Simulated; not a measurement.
Relax this structure to zero stress and force, keeping its symmetry:

```yaml
crystal:
  lattice:
    - [2.02414, 1.16864, 6.36498]
    - [-2.02414, 1.16864, 6.36498]
    - [0.00000, -2.33727, 6.36498]
  atoms:
    - { symbol: Ag, position: [0.50000, 0.50000, 0.50000] }
    - { symbol: Bi, position: [0.00000, 0.00000, 0.00000] }
    - { symbol: S, position: [0.24713, 0.24713, 0.24713] }
    - { symbol: S, position: [0.75287, 0.75287, 0.75287] }
```

Level of theory: DFT PBEsol, scalar-relativistic, plane waves, PAW.

Plane waves to 420 eV, a k mesh through Γ of 12×12×12 on the computed 4-atom cell and Gaussian smearing (0.02 eV); no spin polarisation.

**Question.** What does it relax to?

**Answer.** The volume drops by 1.36 Å³/atom to 21.23 Å³/atom, and the energy falls by 18.1 meV/atom. Final structure:
```
CELL_PARAMETERS angstrom
1.99446 1.15150 6.16179
-1.99446 1.15150 6.16179
0.00000 -2.30300 6.16179
ATOMIC_POSITIONS crystal
Ag 0.50000 0.50000 0.50000
Bi 0.00000 0.00000 0.00000
S 0.24463 0.24463 0.24463
S 0.75537 0.75537 0.75537
```

Course of the relaxation (steps run on the plane waves of an earlier cell, and the basis is chosen afresh near the end, so energy and pressure can step there; trial steps that raised the energy were taken back; energies are free energies):

```csv
step,E − E_final (meV/atom),largest force component (eV/Å),P (GPa),V (Å³/atom)
1,18.1,0.074,-3.79,22.58
2,13.9,0.367,4.34,20.35
3,0.0,0.014,-0.34,21.35
4,-0.2,0.004,-0.03,21.24
5,-0.2,0.001,0.01,21.23
6,0.0,0.001,0.01,21.23
```

Spin–orbit coupling is left out, which can shift energies with elements as heavy as these.

Cost: 1 run of about 2.5 core-minutes, on Arm Neoverse V1 (shared hosts).